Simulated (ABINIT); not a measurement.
# NbC (Niobocarbide) (Fm-3m) in ABINIT: settings compared, part 2 of 2

ABINIT 10.8.3 (patched build).

### 5 Equation of state, PBEsol

The input, run.abi:

```
# Datasets: one volume each
ndtset 7
getwfk -1
scalecart1 3*0.9795861087
scalecart2 3*0.9864848297
scalecart3 3*0.9932883884
scalecart4 3*1.0000000000
scalecart5 3*1.0066227096
scalecart6 3*1.0131594038
scalecart7 3*1.0196128224

# Pseudopotentials
pp_dirpath "./"
pseudos "Nb.GGA_PBE-JTH.xml, C.GGA_PBE-JTH.xml"

# Structure
acell 5.9717819488 5.9717819488 5.9717819488
rprim
     0.0000000000     0.7071067812     0.7071067812
     0.7071067812     0.0000000000     0.7071067812
     0.7071067812     0.7071067812     0.0000000000
ntypat 2
znucl 41 6
natom 2
typat 1 2
xred
     0.0000000000     0.0000000000     0.0000000000
     0.5000000000     0.5000000000     0.5000000000

# Plane-wave basis
ecut 19.0
pawecutdg 38.0

# k points
kptopt 1
ngkpt 10 10 10
nshiftk 1
shiftk 0.0 0.0 0.0

# Exchange and correlation
ixc -116133

# Bands and occupations
nband 13
occopt 3
tsmear 0.05 eV

# SCF cycle
nstep 100
tolvrs 1.0e-9

# Output
iomode 3
prtwf 1
prtden 0
prteig 0
prtebands 0
```

Potentials or basis: JTH PAW PBE v2.0.

Command:

```console
$ abinit run.abi > log 2>&1
```

run.abo:

```text
.Version 10.8.3 of ABINIT
 DATASET    1 : space group Fm -3 m (#225); Bravais cF (face-center cubic)
================================================================================
 Values of the parameters that define the memory need for DATASET  1.
     intxc =       0    ionmov =       0      iscf =      17    lmnmax =      18
     lnmax =       6     mgfft =      24  mpssoang =       3    mqgrid =    3001
     natom =       2  nloc_mem =       2    nspden =       1   nspinor =       1
    nsppol =       1      nsym =      48    n1xccc =       1    ntypat =       2
    occopt =       3   xclevel =       2
       mpw =         571          nfft =       13824          nkpt =          47
 PAW method is used; the additional fine FFT grid is defined by:
   mgfftf=        36    nfftf =     46656
================================================================================
================================================================================
[... 71 lines left out ...]
 DATASET    7 : space group Fm -3 m (#225); Bravais cF (face-center cubic)
================================================================================
 Values of the parameters that define the memory need for DATASET  7.
     intxc =       0    ionmov =       0      iscf =      17    lmnmax =      18
     lnmax =       6     mgfft =      24  mpssoang =       3    mqgrid =    3001
     natom =       2  nloc_mem =       2    nspden =       1   nspinor =       1
    nsppol =       1      nsym =      48    n1xccc =       1    ntypat =       2
    occopt =       3   xclevel =       2
       mpw =         643          nfft =       13824          nkpt =          47
 PAW method is used; the additional fine FFT grid is defined by:
   mgfftf=        36    nfftf =     46656
================================================================================
================================================================================

--------------------------------------------------------------------------------
------------- Echo of variables that govern the present computation ------------
--------------------------------------------------------------------------------
 -outvars: echo values of preprocessed input variables --------
            acell      5.9717819488E+00  5.9717819488E+00  5.9717819488E+00 Bohr
              amu      9.29063800E+01  1.20110000E+01
             ecut      1.90000000E+01 Hartree
           getwfk          -1
              ixc     -116133
           jdtset        1    2    3    4    5    6    7
         kptrlatt       10    0    0      0   10    0      0    0   10
          kptrlen1     5.84987464E+01
          kptrlen2     5.89107230E+01
          kptrlen3     5.93170167E+01
          kptrlen4     5.97178195E+01
          kptrlen5     6.01133133E+01
          kptrlen6     6.05036704E+01
          kptrlen7     6.08890545E+01
            natom           2
            nband          13
           ndtset           7
            ngfft          24      24      24
          ngfftdg          36      36      36
             nkpt          47
            nstep         100
             nsym          48
           ntypat           2
           occopt           3
        pawecutdg      3.80000000E+01 Hartree
         pawxcdev           0
           prtden           0
        prtebands           0
           prteig           0
            rprim1     0.0000000000E+00  6.9267198023E-01  6.9267198023E-01
                       6.9267198023E-01  0.0000000000E+00  6.9267198023E-01
                       6.9267198023E-01  6.9267198023E-01  0.0000000000E+00
            rprim2     0.0000000000E+00  6.9755011263E-01  6.9755011263E-01
                       6.9755011263E-01  0.0000000000E+00  6.9755011263E-01
                       6.9755011263E-01  6.9755011263E-01  0.0000000000E+00
[... 50 lines left out ...]
            znucl       41.00000    6.00000

================================================================================

 chkinp: Checking input parameters for consistency, jdtset=   1.

 chkinp: Checking input parameters for consistency, jdtset=   2.
[... 36 lines left out ...]
 getcut: wavevector=  0.0000  0.0000  0.0000  ngfft=  36  36  36
         ecut(hartree)=     38.000   => boxcut(ratio)=   2.21768

 getcut : COMMENT -
  Note that boxcut > 2.2 ; recall that boxcut=Gcut(box)/Gcut(sphere) = 2
  is sufficient for exact treatment of convolution.
  Such a large boxcut is a waste : you could raise ecut
  e.g. ecut=   46.722023 Hartrees makes boxcut=2

--- Pseudopotential description ------------------------------------------------
- pspini: atom type   1  psp file is ./Nb.GGA_PBE-JTH.xml
 Pseudopotential format is: paw10
 basis_size (lnmax)=  6 (lmn_size= 18), orbitals=   0   0   1   1   2   2
 Spheres core radius: rc_sph= 2.22094190
 Shapefunction is BESSEL type: shapef(r,l)=aa(1,l)*jl(q(1,l)*r)+aa(2,l)*jl(q(2,l)*r)
 Radius for shape functions =  1.90969629
 Compensation charge density is not taken into account in XC energy/potential

- pspini: atom type   2  psp file is ./C.GGA_PBE-JTH.xml
 Pseudopotential format is: paw10
 basis_size (lnmax)=  4 (lmn_size=  8), orbitals=   0   0   1   1
 Spheres core radius: rc_sph= 1.50736703
 Shapefunction is SIN type: shapef(r)=[sin(pi*r/rshp)/(pi*r/rshp)]**2
 Radius for shape functions =  1.30052589
 Compensation charge density is not taken into account in XC energy/potential

   3.40575886E+02                                ecore*ucvol(ha*bohr**3)
--------------------------------------------------------------------------------

================================================================================

--- !BeginCycle
iteration_state: {dtset: 1, }
solver: {iscf: 17, nstep: 100, nline: 4, wfoptalg: 10, }
tolerances: {tolvrs: 1.00E-09, }
...
[... 168 lines left out ...]
 getcut: wavevector=  0.0000  0.0000  0.0000  ngfft=  36  36  36
         ecut(hartree)=     38.000   => boxcut(ratio)=   2.20217

 getcut : COMMENT -
  Note that boxcut > 2.2 ; recall that boxcut=Gcut(box)/Gcut(sphere) = 2
  is sufficient for exact treatment of convolution.
  Such a large boxcut is a waste : you could raise ecut
  e.g. ecut=   46.070832 Hartrees makes boxcut=2

--------------------------------------------------------------------------------

-inwffil : will read wavefunctions from disk file runo_DS1_WFK.nc

================================================================================
[... 1041 lines left out ...]
-Cartesian components of stress tensor (GPa)         [Pressure= -2.0068E+01 GPa]
- sigma(1 1)=  2.00680614E+01  sigma(3 2)=  0.00000000E+00
- sigma(2 2)=  2.00680614E+01  sigma(3 1)=  0.00000000E+00
- sigma(3 3)=  2.00680614E+01  sigma(2 1)=  0.00000000E+00

== END DATASET(S) ==============================================================
================================================================================

 -outvars: echo values of variables after computation  --------
            acell      5.9717819488E+00  5.9717819488E+00  5.9717819488E+00 Bohr
           etotal1    -6.3299421705E+01
           etotal2    -6.3300758389E+01
           etotal3    -6.3301335272E+01
           etotal4    -6.3301215738E+01
           etotal5    -6.3300480020E+01
           etotal6    -6.3299188512E+01
           etotal7    -6.3297391590E+01
            fcart1    -0.0000000000E+00 -0.0000000000E+00 -0.0000000000E+00
                      -0.0000000000E+00 -0.0000000000E+00 -0.0000000000E+00
            fcart2    -0.0000000000E+00 -0.0000000000E+00 -0.0000000000E+00
                      -0.0000000000E+00 -0.0000000000E+00 -0.0000000000E+00
            fcart3    -0.0000000000E+00 -0.0000000000E+00 -0.0000000000E+00
                      -0.0000000000E+00 -0.0000000000E+00 -0.0000000000E+00
            fcart4    -0.0000000000E+00 -0.0000000000E+00 -0.0000000000E+00
                      -0.0000000000E+00 -0.0000000000E+00 -0.0000000000E+00
            fcart5    -0.0000000000E+00 -0.0000000000E+00 -0.0000000000E+00
                      -0.0000000000E+00 -0.0000000000E+00 -0.0000000000E+00
[... 38 lines left out ...]
                       0.0000000000E+00  0.0000000000E+00  0.0000000000E+00
           xangst1     0.0000000000E+00  0.0000000000E+00  0.0000000000E+00
                       2.1889341377E+00  2.1889341377E+00  2.1889341377E+00
           xangst2     0.0000000000E+00  0.0000000000E+00  0.0000000000E+00
                       2.2043496747E+00  2.2043496747E+00  2.2043496747E+00
           xangst3     0.0000000000E+00  0.0000000000E+00  0.0000000000E+00
                       2.2195525668E+00  2.2195525668E+00  2.2195525668E+00
           xangst4     0.0000000000E+00  0.0000000000E+00  0.0000000000E+00
                       2.2345499985E+00  2.2345499985E+00  2.2345499985E+00
           xangst5     0.0000000000E+00  0.0000000000E+00  0.0000000000E+00
                       2.2493487742E+00  2.2493487742E+00  2.2493487742E+00
           xangst6     0.0000000000E+00  0.0000000000E+00  0.0000000000E+00
                       2.2639553443E+00  2.2639553443E+00  2.2639553443E+00
           xangst7     0.0000000000E+00  0.0000000000E+00  0.0000000000E+00
                       2.2783758308E+00  2.2783758308E+00  2.2783758308E+00
             xred      0.0000000000E+00  0.0000000000E+00  0.0000000000E+00
                       5.0000000000E-01  5.0000000000E-01  5.0000000000E-01
 Calculation completed.
```

What came out:

```yaml
Equilibrium_volume: 11.01 Å³/atom
Bulk_modulus: 321 GPa
Pressure_derivative_of_the_bulk_modulus: 4.2
```

Energy against volume, from the lowest point:
| volume (Å³/atom) | energy (meV/atom) |
| --- | --- |
| 10.488 | 26.04 |
| 10.711 | 7.85 |
| 10.934 | 0.00 |
| 11.158 | 1.63 |
| 11.381 | 11.64 |
| 11.604 | 29.21 |
| 11.827 | 53.66 |

Caveat: pressures at fixed basis lie under the slope of the energies; the PAW data sets were made with another functional, which shifts forces and pressure a little.

### 6 Equation of state, LDA

The input, run.abi:

```
# Datasets: one volume each
ndtset 7
getwfk -1
scalecart1 3*0.9795861087
scalecart2 3*0.9864848297
scalecart3 3*0.9932883884
scalecart4 3*1.0000000000
scalecart5 3*1.0066227096
scalecart6 3*1.0131594038
scalecart7 3*1.0196128224

# Pseudopotentials
pp_dirpath "./"
pseudos "Nb.LDA_PW-JTH.xml, C.LDA_PW-JTH.xml"

# Structure
acell 3*1.0 Angstrom
rprim
     0.0000000000     2.2345500000     2.2345500000
     2.2345500000     0.0000000000     2.2345500000
     2.2345500000     2.2345500000     0.0000000000
ntypat 2
znucl 41 6
natom 2
typat 1 2
xred
     0.0000000000     0.0000000000     0.0000000000
     0.5000000000     0.5000000000     0.5000000000

# Plane-wave basis
ecut 20.0
pawecutdg 40.0

# k points
kptopt 1
ngkpt 10 10 10
nshiftk 1
shiftk 0.0 0.0 0.0

# Exchange and correlation
ixc 7

# Bands and occupations
nband 13
occopt 3
tsmear 0.00183747

# SCF cycle
nstep 100
tolvrs 1.0e-9

# Output
iomode 3
prtwf 1
prtden 0
prteig 0
prtebands 0
enunit 1
```

Potentials or basis: JTH PAW LDA v2.0.

Command:

```console
$ abinit run.abi > log 2>&1
```

Results (log left out):

* Equilibrium volume: 10.83 Å³/atom
* Bulk modulus: 334 GPa
* Pressure derivative of the bulk modulus: 4.3

Energy against volume, from the lowest point:
| volume (Å³/atom) | energy (meV/atom) |
| --- | --- |
| 10.488 | 10.77 |
| 10.711 | 0.30 |
| 10.934 | 0.00 |
| 11.158 | 8.82 |
| 11.381 | 25.77 |
| 11.604 | 50.08 |
| 11.827 | 80.98 |

Caveat: pressures at fixed basis lie under the slope of the energies.

### 7 Summary

| task | level | potentials or basis | spin | cutoff (eV) | fine-grid cutoff | gap on the mesh (eV) | pressure (GPa) | V0 of scaled cells (Å³/atom) | B0 (GPa) |
| --- | --- | --- | --- | --- | --- | --- | --- | --- | --- |
| band structure | WC | JTH PAW PBE v2.0 | off | 517 | 1034.03 eV | none | -3.2 | - | - |
| equation of state | LDA | JTH PAW LDA v2.0 | off | 408 | 816.342 eV | - | - | - | - |
| band structure | HCTH407 | JTH PAW PBE v2.0 | SOC, no magnetisation | 517 | 1034.03 eV | none | -5.2 | - | - |
| equation of state | PBEsol | JTH PAW PBE v2.0 | off | 517 | 1034.03 eV | - | - | 11.01 | 321 |
| equation of state | LDA | JTH PAW LDA v2.0 | off | 544 | 1088.46 eV | - | - | 10.83 | 334 |

Alike in all rows: cell as given; k mesh 10 × 10 × 10; smearing fermi-dirac 0.05 eV.

Caveats: the PAW data sets were made with another functional, which shifts forces and pressure a little (some runs); pressures at fixed basis lie under the slope of the energies (some runs); the fit is rough or its minimum lies at the end of the range (some runs).

Absolute energies hang on the potentials; compare differences alone.
